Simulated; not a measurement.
Crystal: EuFe2P2.

```
Eu Fe P
1.0
    -1.88799    1.88799    5.40115
     1.88799   -1.88799    5.40115
     1.88799    1.88799   -5.40115
Eu Fe P
1 2 2
Cartesian
  0.0000 0.0000 0.0000
  1.8880 0.0000 2.7006
  0.0000 1.8880 2.7006
  0.0000 0.0000 3.7733
  0.0000 0.0000 7.0290
```

The cell is a database's computed one.

Base run:

| Item | Value |
| --- | --- |
| Program | unnamed code |
| Functional | PBEsol |
| Potentials or basis | built-in PAW |
| Cutoff | 420 eV (not typed: the program's choice for these potentials) |
| k mesh | 10 × 10 × 10 |
| Occupations | fermi-dirac, width 0.05 eV |
| Spin | no spin polarisation |

Its results: band gap on the k mesh none (metal or under the smearing width); pressure -7.9 GPa; largest force 0.703 eV/Å.

Problem. The run is repeated on the same cell with these changes: spin from no spin polarisation to collinear spin, antiferromagnetic start. What comes out?

Solution. Band gap on the k mesh none (metal or under the smearing width); pressure -3.6 GPa; net moment 6.78 μB per cell; site moments Eu +6.67; Fe -0.04; P -0.02 μB; largest force 0.363 eV/Å.

Caveats: without U or exact exchange the f levels are misplaced, which can close gaps and shift moments and volumes; the PAW data sets come from PBE, with cores solved anew for the run's functional, which leaves a small shift of forces and pressure; spin-orbit coupling is left out, which moves the levels of the heavy elements (some runs).

Of two timed runs behind this (PBEsol single point; inputs of 5 atoms), the shorter took 10 s of wall time and the longer 59 s, on 2 threads of Arm Neoverse V2. Launch command: `dft run input.yaml --threads 2 --pin off --max-ram 5632MiB --backend cpu --events-out ev --progress --plain --runs-dir out`. The hosts were shared with other jobs. The program was a development build.
